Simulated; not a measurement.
The cell is KAlO2 (started from an entry of an open crystallographic database); cell and atoms were relaxed with r2SCAN. Space group Fd-3m (No. 227), cubic; a = 7.979 Å in the conventional setting, 15.88 Å³ an atom. Around K lie 12 O at 3.31 Å and 4 Al at 3.46 Å and 4 K at 3.46 Å; around Al lie 4 O at 1.73 Å and 4 K at 3.46 Å; around O lie 2 Al at 1.73 Å and 6 K at 3.31 Å.

```
CELL_PARAMETERS angstrom
0.00000 3.98971 3.98971
3.98971 0.00000 3.98971
3.98971 3.98971 0.00000
ATOMIC_POSITIONS crystal
K 0.00000 0.00000 0.00000
K 0.25000 0.25000 0.25000
Al 0.75000 0.75000 0.75000
Al 0.50000 0.50000 0.50000
O 0.62500 0.62500 0.62500
O 0.12500 0.62500 0.62500
O 0.62500 0.62500 0.12500
O 0.62500 0.12500 0.62500
```

3 runs of a PAW code on this cell differ in the functional (and in the settings that go with it). Levels are in eV from each run's valence top; v1 is the last filled band, c1 the first empty one.

Run A, mean stress 0.0 GPa (compression positive):

| point | v5 | v3 | v1 | c1 | c2 | c3 |
| --- | --- | --- | --- | --- | --- | --- |
| Γ | -1.37 | -0.01 | -0.01 | 3.72 | 7.07 | 7.07 |
| X | -1.88 | -1.19 | -0.49 | 6.78 | 6.78 | 6.92 |
| U | -1.51 | -1.01 | -0.37 | 6.63 | 6.65 | 6.81 |

Run B, mean stress +3.2 GPa (compression positive):

| point | v5 | v3 | v1 | c1 | c2 | c3 |
| --- | --- | --- | --- | --- | --- | --- |
| Γ | -1.35 | -0.01 | -0.01 | 3.06 | 6.43 | 6.43 |
| X | -1.87 | -1.17 | -0.48 | 6.08 | 6.08 | 6.25 |
| U | -1.49 | -1.00 | -0.37 | 5.93 | 5.96 | 6.15 |

Run C, mean stress +0.4 GPa (compression positive):

| point | v5 | v3 | v1 | c1 | c2 | c3 |
| --- | --- | --- | --- | --- | --- | --- |
| Γ | -1.43 | -0.01 | -0.01 | 4.56 | 8.16 | 8.16 |
| X | -1.98 | -1.25 | -0.51 | 7.72 | 7.72 | 7.97 |
| U | -1.58 | -1.06 | -0.39 | 7.56 | 7.58 | 7.88 |

Problem. Match the runs to PBE, r2SCAN, HSE06.

Solution. A is r2SCAN, B is PBE, C is HSE06. In order of the gap: PBE 3.06, r2SCAN 3.72, HSE06 4.56 eV. The stress vanishes for r2SCAN, which relaxed the cell.

Calculated for a static, non-magnetic cell.

The program warns that its thresholds are loose for a hybrid's stress.

The meshes of the hybrids are coarse, so their gaps aren't converged to the digits shown.

Wall-clock times with 8 atoms in the input: PBE band structure, 3.8 s on 2 threads; r2SCAN single point, 4.7 s on 2 threads; PBE relaxation, 9.9 s on 2 threads; r2SCAN relaxation, 15 s on 2 threads; HSE06 single point, 24 s on one NVIDIA H100 GPU, with 2 threads. They ran on 2 threads of AMD EPYC 7R13 (Zen 3), plus one NVIDIA H100 GPU for one of the runs. The times give a sense of scale, and aren't a controlled comparison. The hosts were shared, and the program was a development build.
